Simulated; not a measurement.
# GeSe2: tests of the settings

An exercise on one series of results from a longer session: the logs are not shown, and one member is left open.

Computed with an electronic-structure code (DFT PBE, scalar-relativistic, plane waves, PAW for the base; runs at other levels say so in their headings and inputs, unless a step's input says otherwise).

1 further run of the same task is left out (set aside as unsound or not needed).

### Starting point

Symmetry: I-42d, No. 122, tetragonal system. The conventional cell has a = 5.937 Å, b = 5.937 Å, c = 9.571 Å, α = 90.00°, β = 90.00°, γ = 90.00°. Around Ge (site symmetry -4) lie 4 Se at 2.37 Å. Se (site symmetry 2) is surrounded by 2 Ge at 2.37 Å.

Structure file:

```xyz
6
Lattice="-2.9683 2.9683 4.7857 2.9683 -2.9683 4.7857 2.9683 2.9683 -4.7857" Properties=species:S:1:pos:R:3 pbc="T T T"
Ge    0.0000    2.9683    2.3928
Ge    0.0000    0.0000    0.0000
Se    1.4842    1.5557    3.5892
Se    1.5557   -1.4842    5.9821
Se    1.4127    4.4525    1.1964
Se    1.4842    1.4127   -1.1964
```

Source of the structure: the Materials Project (structure only). It is taken as it stands there.

### The base input

input.yaml reads:

```yaml
crystal:
  lattice:
    - [-2.9683150457, 2.9683150457, 4.7856540259]
    - [2.9683150457, -2.9683150457, 4.7856540259]
    - [2.9683150457, 2.9683150457, -4.7856540259]
  atoms:
    - { symbol: Ge, position: [0.75, 0.25, 0.5] }
    - { symbol: Ge, position: [0.0, 0.0, 0.0] }
    - { symbol: Se, position: [0.63704322, 0.625, 0.51204322] }
    - { symbol: Se, position: [0.375, 0.88704322, 0.01204322] }
    - { symbol: Se, position: [0.875, 0.36295678, 0.98795678] }
    - { symbol: Se, position: [0.11295678, 0.125, 0.48795678] }
basis:
  ecutwfc: 420
kpoints:
  mp_grid: { grid: [6, 6, 6] }
hamiltonian:
  xc: pbe
scf:
  occupations: { method: gaussian, width: 0.02 }
output:
  forces: true
  stress: true
  eigenvalues: true
  populations: true
  write_density: true
  write_potential: true
  elf: true
  volumetric_format: npy
```

It was run beforehand and gave: -5077.9646 eV/atom at zero smearing, pressure 2.07 GPa, largest force 0.293 eV/Å, gap on the mesh 1.66 eV, in 7 SCF cycles and 37 s.

The first run:

input.yaml reads:

```yaml
crystal:
  lattice:
    - [-2.9683150457, 2.9683150457, 4.7856540259]
    - [2.9683150457, -2.9683150457, 4.7856540259]
    - [2.9683150457, 2.9683150457, -4.7856540259]
  atoms:
    - { symbol: Ge, position: [0.75, 0.25, 0.5] }
    - { symbol: Ge, position: [0.0, 0.0, 0.0] }
    - { symbol: Se, position: [0.63704322, 0.625, 0.51204322] }
    - { symbol: Se, position: [0.375, 0.88704322, 0.01204322] }
    - { symbol: Se, position: [0.875, 0.36295678, 0.98795678] }
    - { symbol: Se, position: [0.11295678, 0.125, 0.48795678] }
basis:
  ecutwfc: 420
kpoints:
  mp_grid: { grid: [6, 6, 6] }
hamiltonian:
  xc: lda
scf:
  occupations: { method: gaussian, width: 0.02 }
output:
  forces: true
  stress: true
  eigenvalues: true
```

Command:

```console
$ dft run input.yaml --threads 1 --pin off --max-ram 2560MiB --backend cpu --events-out ev --progress --plain --runs-dir out
```

Among the steps run: Functional set to LDA; Functional set to PBEsol; Functional set to r2SCAN.

One table of the session follows, with a row left open; its other results are not shown here.

```
functional  gap on the mesh (eV)  largest force (eV/Å)
       PBE                  1.66                 0.293
       LDA                  1.52                 0.026
    PBEsol                  1.60                 0.110
    r2SCAN                     ?                     ?
```

**Question.** Estimate the row for r2SCAN.

As computed: gap on the mesh (eV): 1.98; largest force (eV/Å): 0.018. In the column «gap on the mesh (eV)» it is the highest.

CPU times come from a shared host, so they are rough.

The gap on the mesh runs from 1.52 eV (LDA) to 1.98 eV (r2SCAN). At this one cell the pressure rises in the order LDA, PBEsol, r2SCAN, PBE: the lower it is, the smaller the cell that the functional prefers.

Wall-clock times with 6 atoms in the input, where recorded: LDA single point, 23 s; PBEsol single point, 24 s; r2SCAN single point, 50 s; PBE single point (3 runs), 35 to 93 s each; PBE single point with spin-orbit coupling, 5 min. They ran on one thread of Arm Neoverse V1 or Intel Xeon Platinum 8259CL (Skylake/Cascade Lake). Each time covers all that its run computed. The machines were shared, so the times are rough. The program was a development build.
